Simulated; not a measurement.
## Calculated ³³S nuclear quadrupole resonance for SO2

Cell: a computed structure from the Materials Project (it need not be an observed phase), its atoms then relaxed with r2SCAN in this cell.

```cif
data_SO2
_symmetry_space_group_name_H-M 'Aea2'
_symmetry_Int_Tables_number 41
_cell_length_a 5.9035
_cell_length_b 5.7980
_cell_length_c 6.1014
_cell_angle_alpha 90.000
_cell_angle_beta 90.000
_cell_angle_gamma 90.000
loop_
_atom_site_label
_atom_site_type_symbol
_atom_site_symmetry_multiplicity
_atom_site_Wyckoff_symbol
_atom_site_fract_x
_atom_site_fract_y
_atom_site_fract_z
S S 4 a 0.5000 0.0000 0.4957
O O 8 b 0.3568 0.1532 0.6202
```

One atom of each set is listed; the run and its k-mesh use a cell of 6 atoms with edges of 5.90, 4.21, 4.21 Å.

All values are calculated (DFT, r2SCAN, plane waves and PAW, scalar-relativistic, 500 eV cutoff, Γ-centred 6×8×8 k-points, Fermi–Dirac smearing 0.01 eV), not measured.

³³S: I = 3/2, Q = -69.40 mb (year-2017 value). Static lattice, zero field.

**Question.** Predict the zero-field ³³S lines of each site.

**Answer.** For I = 3/2 there is one line, ν = (|C_Q|/2)(1 + η²/3)^½.

| site | atoms | V_zz (10²¹ V/m²) | C_Q (MHz) | η | line frequencies (MHz) |
| --- | --- | --- | --- | --- | --- |
| S | 2 | -16.67 | 28.0 | 0.67 | 15.0 |

At S V_zz points along the bisector of its two bonds (within 1°).

The run behind this (6 atoms in its input) took 3.1 min (wall time) on one thread of Arm Neoverse V1, with a peak memory of 0.71 GiB. Command: `dft run input.yaml --threads 1 --pin off --max-ram 3072MiB --backend cpu --events-out ev --progress --plain --runs-dir out`. The host was shared, and the program was a development build.
